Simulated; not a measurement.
Bulk crystal (InGaAs2) after relaxation:

```yaml
crystal:
  lattice:
    - [4.20908, 0.00000, 0.00000]
    - [0.00000, 4.20908, 0.00000]
    - [0.00000, 0.00000, 5.99974]
  atoms:
    - { symbol: In, position: [0.00000, 0.00000, 0.50000] }
    - { symbol: Ga, position: [0.50000, 0.50000, 0.00000] }
    - { symbol: As, position: [0.50000, 0.00000, 0.76927] }
    - { symbol: As, position: [0.00000, 0.50000, 0.23073] }
```

Miller indices refer to the conventional cell of P-4m2 (No. 115), a = 4.209 Å, b = 4.209 Å, c = 6.000 Å, α = 90.00°, β = 90.00°, γ = 90.00°.

The (001) slab of 8 planes, 10.6 Å thick with 15 Å of vacuum as cut; outer planes As (top) and Ga (bottom).

All numbers below come from DFT PBE, scalar-relativistic, plane waves, PAW. Plane waves to 420 eV, a k mesh through Γ of 8×8×1 on the computed 8-atom cell and Gaussian smearing (0.10 eV); no spin polarisation. The cell repeats along c with a dipole correction in the vacuum.

With the atoms at the bulk's places:

For the slab as cut, the surface energy (mean of both faces) is 1.42 J/m². The work function is 5.78 eV (top), 4.44 eV (bottom) and the dipole of the slab along +c, per cell is -0.13 e·Å.

Task: What changes when all atoms relax within this surface cell and its symmetry?

Result: The energy falls by 0.017 J/m² a face, and the largest move is 0.12 Å.

For the relaxed slab, the surface energy (mean of both faces) is 1.40 J/m². The work function is 5.77 eV (top), 4.46 eV (bottom) and the dipole of the slab along +c, per cell is -0.13 e·Å.

```json
{"plane (bottom to top)": "1", "atoms": "Ga", "spacing to next, bulk (Å)": "1.384", "relaxed (Å)": "1.487", "change (%)": "+7.4"}
{"plane (bottom to top)": "2", "atoms": "As", "spacing to next, bulk (Å)": "1.616", "relaxed (Å)": "1.639", "change (%)": "+1.5"}
{"plane (bottom to top)": "3", "atoms": "In", "spacing to next, bulk (Å)": "1.616", "relaxed (Å)": "1.606", "change (%)": "-0.6"}
{"plane (bottom to top)": "4", "atoms": "As", "spacing to next, bulk (Å)": "1.384", "relaxed (Å)": "1.408", "change (%)": "+1.7"}
{"plane (bottom to top)": "5", "atoms": "Ga", "spacing to next, bulk (Å)": "1.384", "relaxed (Å)": "1.357", "change (%)": "-2.0"}
{"plane (bottom to top)": "6", "atoms": "As", "spacing to next, bulk (Å)": "1.616", "relaxed (Å)": "1.679", "change (%)": "+3.9"}
{"plane (bottom to top)": "7", "atoms": "In", "spacing to next, bulk (Å)": "1.616", "relaxed (Å)": "1.618", "change (%)": "+0.1"}
{"plane (bottom to top)": "8", "atoms": "As", "spacing to next, bulk (Å)": "", "relaxed (Å)": "", "change (%)": ""}
```

Wall-clock times, where recorded: PBE single point (2 runs, 4 to 8 atoms), 20 to 54 s each; PBE cell relaxation (4 atoms), 80 s; PBE relaxation (8 atoms), 3.6 min. They ran on one thread of Arm Neoverse V2 or Intel Xeon 6975P-C (Granite Rapids). Launch command: `dft run input.yaml --threads 1 --pin off --max-ram 2560MiB --backend cpu --events-out ev --progress --plain --runs-dir out`. Each time covers all that its run computed. The hosts were shared, so the times are rough. The program was a development build.
